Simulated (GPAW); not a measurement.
Here is a GPAW 26.7.0 calculation.

Contents of run.py:

```python
import spglib
from ase import Atoms
from ase.calculators.mixing import SumCalculator
from ase.eos import EquationOfState
from ase.io import Trajectory, read
from ase.units import GPa
from dftd3.ase import DFTD3
from gpaw import GPAW, PW, setup_paths

setup_paths.insert(0, '.')

atoms = read('TePb.cif')
cell, positions, numbers = spglib.find_primitive(
    (atoms.cell[:], atoms.get_scaled_positions(), atoms.numbers), symprec=1e-4)
atoms = Atoms(numbers, cell=cell, scaled_positions=positions, pbc=True)

traj = Trajectory('eos.traj', 'w')
volumes, energies = [], []
for x in [0.94, 0.96, 0.98, 1.0, 1.02, 1.04, 1.06]:
    a = atoms.copy()
    a.set_cell(atoms.cell * x**(1 / 3), scale_atoms=True)
    calc = GPAW(mode=PW(600),
                xc='GGA_X_B88+GGA_C_P86',
                kpts={'size': (6, 6, 6), 'gamma': True},
                occupations={'name': 'fermi-dirac', 'width': 0.05},
                nbands=19,
                convergence={'density': 1e-05, 'energy': 1e-05},
                maxiter=150,
                txt=f'eos-{x:.2f}.txt')
    a.calc = SumCalculator([calc, DFTD3(method='bp', damping='d3bj')])
    energies.append(a.get_potential_energy())
    volumes.append(a.get_volume())
    p = -a.get_stress()[:3].mean() / GPa
    calc.write(f'eos-{x:.2f}.gpw')
    traj.write(a)
    print(f'{x:.2f} {volumes[-1]:10.4f} A^3 {energies[-1]:14.6f} eV {p:9.3f} GPa', flush=True)

v0, e0, B = EquationOfState(volumes, energies, eos='birchmurnaghan').fit()
print(f'V0 = {v0:.4f} A^3, E0 = {e0:.6f} eV, B0 = {B / GPa:.2f} GPa')
```

Contents of TePb.cif:

```cif
data_TePb
_cell_length_a 6.46200000
_cell_length_b 6.46200000
_cell_length_c 6.46200000
_cell_angle_alpha 90.00000000
_cell_angle_beta 90.00000000
_cell_angle_gamma 90.00000000
_space_group_name_H-M_alt 'Fm-3m'
_space_group_name_Hall '-F 4 2 3'
_space_group_IT_number 225
loop_
_space_group_symop_operation_xyz
'x,y,z'
'-x,-y,-z'
'-y,x,z'
'y,-x,-z'
'-x,-y,z'
'x,y,-z'
'y,-x,z'
'-y,x,-z'
'x,-y,-z'
'-x,y,z'
'-y,-x,-z'
'y,x,z'
'-x,y,-z'
'x,-y,z'
'y,x,-z'
'-y,-x,z'
'z,x,y'
'-z,-x,-y'
'z,-y,x'
'-z,y,-x'
'z,-x,-y'
'-z,x,y'
'z,y,-x'
'-z,-y,x'
'-z,x,-y'
'z,-x,y'
'-z,-y,-x'
'z,y,x'
'-z,-x,y'
'z,x,-y'
'-z,y,x'
'z,-y,-x'
'y,z,x'
'-y,-z,-x'
'x,z,-y'
'-x,-z,y'
'-y,z,-x'
'y,-z,x'
'-x,z,y'
'x,-z,-y'
'-y,-z,x'
'y,z,-x'
'-x,-z,-y'
'x,z,y'
'y,-z,-x'
'-y,z,x'
'x,-z,y'
'-x,z,-y'
'x,y+1/2,z+1/2'
'-x,-y+1/2,-z+1/2'
'-y,x+1/2,z+1/2'
'y,-x+1/2,-z+1/2'
'-x,-y+1/2,z+1/2'
'x,y+1/2,-z+1/2'
'y,-x+1/2,z+1/2'
'-y,x+1/2,-z+1/2'
'x,-y+1/2,-z+1/2'
'-x,y+1/2,z+1/2'
'-y,-x+1/2,-z+1/2'
[... 41 lines left out ...]
'-x+1/2,-y,z+1/2'
'x+1/2,y,-z+1/2'
'y+1/2,-x,z+1/2'
'-y+1/2,x,-z+1/2'
'x+1/2,-y,-z+1/2'
'-x+1/2,y,z+1/2'
'-y+1/2,-x,-z+1/2'
'y+1/2,x,z+1/2'
'-x+1/2,y,-z+1/2'
'x+1/2,-y,z+1/2'
'y+1/2,x,-z+1/2'
'-y+1/2,-x,z+1/2'
'z+1/2,x,y+1/2'
'-z+1/2,-x,-y+1/2'
'z+1/2,-y,x+1/2'
'-z+1/2,y,-x+1/2'
'z+1/2,-x,-y+1/2'
'-z+1/2,x,y+1/2'
'z+1/2,y,-x+1/2'
'-z+1/2,-y,x+1/2'
'-z+1/2,x,-y+1/2'
'z+1/2,-x,y+1/2'
'-z+1/2,-y,-x+1/2'
'z+1/2,y,x+1/2'
'-z+1/2,-x,y+1/2'
'z+1/2,x,-y+1/2'
'-z+1/2,y,x+1/2'
'z+1/2,-y,-x+1/2'
'y+1/2,z,x+1/2'
'-y+1/2,-z,-x+1/2'
'x+1/2,z,-y+1/2'
'-x+1/2,-z,y+1/2'
'-y+1/2,z,-x+1/2'
'y+1/2,-z,x+1/2'
'-x+1/2,z,y+1/2'
'x+1/2,-z,-y+1/2'
'-y+1/2,-z,x+1/2'
'y+1/2,z,-x+1/2'
'-x+1/2,-z,-y+1/2'
'x+1/2,z,y+1/2'
'y+1/2,-z,-x+1/2'
'-y+1/2,z,x+1/2'
'x+1/2,-z,y+1/2'
'-x+1/2,z,-y+1/2'
'x+1/2,y+1/2,z'
'-x+1/2,-y+1/2,-z'
'-y+1/2,x+1/2,z'
'y+1/2,-x+1/2,-z'
'-x+1/2,-y+1/2,z'
'x+1/2,y+1/2,-z'
'y+1/2,-x+1/2,z'
'-y+1/2,x+1/2,-z'
'x+1/2,-y+1/2,-z'
'-x+1/2,y+1/2,z'
'-y+1/2,-x+1/2,-z'
'y+1/2,x+1/2,z'
'-x+1/2,y+1/2,-z'
'x+1/2,-y+1/2,z'
'y+1/2,x+1/2,-z'
'-y+1/2,-x+1/2,z'
'z+1/2,x+1/2,y'
'-z+1/2,-x+1/2,-y'
'z+1/2,-y+1/2,x'
'-z+1/2,y+1/2,-x'
'z+1/2,-x+1/2,-y'
'-z+1/2,x+1/2,y'
'z+1/2,y+1/2,-x'
'-z+1/2,-y+1/2,x'
'-z+1/2,x+1/2,-y'
'z+1/2,-x+1/2,y'
'-z+1/2,-y+1/2,-x'
'z+1/2,y+1/2,x'
'-z+1/2,-x+1/2,y'
'z+1/2,x+1/2,-y'
'-z+1/2,y+1/2,x'
'z+1/2,-y+1/2,-x'
'y+1/2,z+1/2,x'
'-y+1/2,-z+1/2,-x'
'x+1/2,z+1/2,-y'
'-x+1/2,-z+1/2,y'
'-y+1/2,z+1/2,-x'
'y+1/2,-z+1/2,x'
'-x+1/2,z+1/2,y'
'x+1/2,-z+1/2,-y'
'-y+1/2,-z+1/2,x'
'y+1/2,z+1/2,-x'
'-x+1/2,-z+1/2,-y'
'x+1/2,z+1/2,y'
'y+1/2,-z+1/2,-x'
'-y+1/2,z+1/2,x'
'x+1/2,-z+1/2,y'
'-x+1/2,z+1/2,-y'
loop_
_atom_site_label
_atom_site_type_symbol
_atom_site_symmetry_multiplicity
_atom_site_Wyckoff_symbol
_atom_site_fract_x
_atom_site_fract_y
_atom_site_fract_z
_atom_site_occupancy
Pb1 Pb 4 a 0.0000000000 0.0000000000 0.0000000000 1
Te1 Te 4 b 0.5000000000 0.0000000000 0.0000000000 1
```

Potentials or basis: PAW data sets generated in the run's folder for this functional, pw.

Run with:

```sh
$ gpaw-setup -f GGA_X_B88+GGA_C_P86 Pb Te
$ OMP_NUM_THREADS=1 python run.py
```

What does it give for the bulk modulus?

61 GPa (rough).

What does it give for the equilibrium volume?

31.80 Å³/atom (rough: see the caveat).

Energy against volume, from the lowest point:
| volume (Å³/atom) | energy (meV/atom) |
| --- | --- |
| 31.706 | 0.00 |
| 32.380 | 2.07 |
| 33.055 | 8.31 |
| 33.730 | 18.19 |
| 34.404 | 31.24 |
| 35.079 | 46.74 |
| 35.753 | 63.28 |

Caveat: the fit is doubtful: noisy points or a state that changes with volume; the minimum lies near or beyond the end of the volumes run. The run has no spin-orbit coupling, so splittings on Pb, Te are missing.

Time and hardware: the BP86+D3(BJ) equation of state behind this (2 atoms in its input) took 80 s of wall time on one thread of Intel Xeon Platinum 8488C (Sapphire Rapids). The host was shared with other jobs.
